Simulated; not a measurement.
# AlGaN$_{2}$ (P-4m2), an elastic constant from a strain scan

Method: DFT PBEsol, scalar-relativistic, plane waves, PAW. The runs took a 420 eV cutoff, a Γ-centred 8×8×6 mesh and Gaussian smearing (0.05 eV). No spin polarisation. Energies are free energies at this smearing, counted from the undisturbed cell; pressure is positive in compression.

The undisturbed cell (as given, not relaxed at this level; it stands at 0.2 GPa, and it needn't be the usual structure):

```
Al Ga N
1.0
     3.14088    0.00000    0.00000
     0.00000    3.14088    0.00000
     0.00000    0.00000    4.42384
Al Ga N
1 1 2
Direct
  0.50000 0.50000 0.50000
  0.00000 0.00000 0.00000
  0.50000 0.00000 0.73826
  0.00000 0.50000 0.26174
```

The cell is strained by ε times the Voigt pattern (1, 1, 0, 0, 0, 0) (xx, yy, zz, yz, xz, xy; engineering shear) with fractional coordinates fixed. The cell holds 4 atoms in V0 = 43.64 Å³. The stress column is τ = (1/V0) dE/dε, got from the stress tensor σ (compression positive) at each point as −det(1 + εP) σ : P(1 + εP)⁻¹, with P the pattern as a tensor.

```csv
ε,ΔE (meV/atom),τ (GPa)
-0.0200,13.051,-19.057
-0.0150,7.383,-14.194
-0.0100,3.366,-9.487
-0.0050,0.913,-4.922
0.0000,0.000,-0.494
0.0050,0.545,3.799
0.0100,2.559,7.952
0.0150,5.947,11.971
0.0175,8.137,13.928
0.0200,?,?
```

Which combination of elastic constants does this scan measure, and how large is it?

For small ε, τ = τ0 + Kε with K = pᵀCp, which for this pattern is C11 + C22 + 2 C12 in the Cartesian frame shown. The parabola through τ at ε = -0.0050, 0 and 0.0050 has slope K = 872 GPa at zero. The energies per cell, E = NΔE, of the same two points give K = 2[E(ε₊)/ε₊ − E(ε₋)/ε₋]/[(ε₊ − ε₋)V0] = 856 GPa, in agreement. These are clamped-ion values.

Predict the withheld row at ε = 0.0200 from the harmonic law, and compare.

ΔE = V0(τ0 ε + Kε²/2)/N = 11.205 meV/atom and τ = 16.95 GPa. The calculation gives 10.696 meV/atom and 15.86 GPa, a miss of 4.6 % of the harmonic energy, so the harmonic law still holds here.

Forces appear on the atoms along this scan, and letting them relax would lower the energy and soften the response.

Cost: 10 runs of about 0.71 core-minutes in all, on Arm Neoverse V2 (shared hosts).